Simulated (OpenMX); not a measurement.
Input of an OpenMX 3.8.5 run:

Mg2Ge.dat

```
System.CurrrentDirectory             ./
System.Name                          Mg2Ge
DATA.PATH                            ./DFT_DATA13
level.of.stdout                      1
level.of.fileout                     0
Species.Number                       2
<Definition.of.Atomic.Species
  Ge  Ge7.0-s3p2d2f1         Ge_PBE13
  Mg  Mg7.0-s3p2d2           Mg_PBE13
Definition.of.Atomic.Species>

Atoms.Number                         3
Atoms.SpeciesAndCoordinates.Unit     FRAC
<Atoms.SpeciesAndCoordinates
    1  Ge   -0.0077970000   -0.0009860000    0.0084990000   2.000  2.000
    2  Mg    0.7473550000    0.7557760000    0.7438750000   4.000  4.000
    3  Mg    0.2482200000    0.2506360000    0.2504660000   4.000  4.000
Atoms.SpeciesAndCoordinates>

Atoms.UnitVectors.Unit               Ang
<Atoms.UnitVectors
     0.0000000000    3.1890000000    3.1890000000
     3.1890000000    0.0000000000    3.1890000000
     3.1890000000    3.1890000000    0.0000000000
Atoms.UnitVectors>

scf.XcType                           GGA-PBE
scf.SpinPolarization                 off
scf.ElectronicTemperature            580.226
scf.energycutoff                     500.0
scf.maxIter                          100
scf.EigenvalueSolver                 band
scf.Kgrid                            7 7 7
scf.Mixing.Type                      rmm-diisk
scf.Init.Mixing.Weight               0.05
scf.Min.Mixing.Weight                0.001
scf.Max.Mixing.Weight                0.3
scf.Mixing.History                   25
scf.Mixing.StartPulay                8
scf.criterion                        1.0e-8
scf.stress.tensor                    on
MD.Type                              nomd
```

Potentials or basis: OpenMX 2013 PBE set, Ge7.0-s3p2d2f1, Mg7.0-s3p2d2, grid cutoff 500 Ry.

Run with:

```bash
$ openmx Mg2Ge.dat -nt 1 > Mg2Ge.std
```

(1) Estimate the band gap on the k mesh.

(2) Predict the Mulliken charges.

## Answers

(1) 0.27 eV, indirect (least direct gap 1.21 eV).

(2) Ge -0.37; Mg +0.18 e.

Caveat: an odd mesh through Γ misses points on the zone boundary, where band edges often lie; the basis of atomic orbitals isn't converged, which shifts pressures, moduli and gaps.

Time and hardware: the PBE single point behind this (3 atoms in its input) took 4.2 min on one thread of Arm Neoverse N1. The host was shared with other jobs, which can slow a run.
